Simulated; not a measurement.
## CrBr2: the effect of functional

The system is CrBr2.

```
Br Cr
1.0
     3.79395   -1.85515    0.00000
     3.79395    1.85515    0.00000
    -0.73641    0.00000    6.55103
Br Cr
2 1
Direct
  0.35423 0.35423 0.76677
  0.64577 0.64577 0.23323
  0.00000 0.00000 0.00000
```

The cell is a database's computed one.

The cell isn't the ideal one: volume scaled by 1.04.

Alike in all runs:

* Program: an electronic-structure code
* Task: single point
* Potentials or basis: built-in PAW
* k mesh: 8 × 8 × 4
* Occupations: fermi-dirac, width 0.05 eV
* Spin: collinear spin, ferromagnetic start
* Starting moments: [0.0, 0.0, 3.0] μB

One run gave: gap on the mesh 0.26 eV; pressure -5.2 GPa; largest force 0.80 eV/Å. Which functional did it use?
A. r2SCAN
B. PBEsol
C. LDA

C.

```tsv
functional	cutoff	gap on the mesh (eV)	pressure (GPa)	largest force (eV/Å)
LDA	420 eV (not typed: the program's choice for these potentials)	0.26	-5.2	0.80
PBEsol	420 eV (not typed: the program's choice for these potentials)	0.40	-3.5	0.63
r2SCAN	500 eV (not typed: the program's choice for these potentials)	1.07	-2.0	0.35
```

Caveats: the PAW data sets come from PBE, with cores solved anew for the run's functional, which leaves a small shift of forces and pressure; this functional lacks dispersion, which binds the layers, so the pressure and a relaxed spacing across them are unreliable (some runs); the magnetic or orbital state may not be the lowest (some runs).

A k mesh can miss the band edges.

Wall times with 3 atoms in the input: LDA single point, 13 s; PBEsol single point, 14 s; r2SCAN single point, 57 s. They ran on 2 threads of AMD EPYC 7R43 (Zen 3). Launch command: `dft run input.yaml --threads 2 --pin off --max-ram 5632MiB --backend cpu --events-out ev --progress --plain --runs-dir out`. The times give a sense of scale, and aren't a controlled comparison. The hosts were shared with other jobs. The program was a development build.
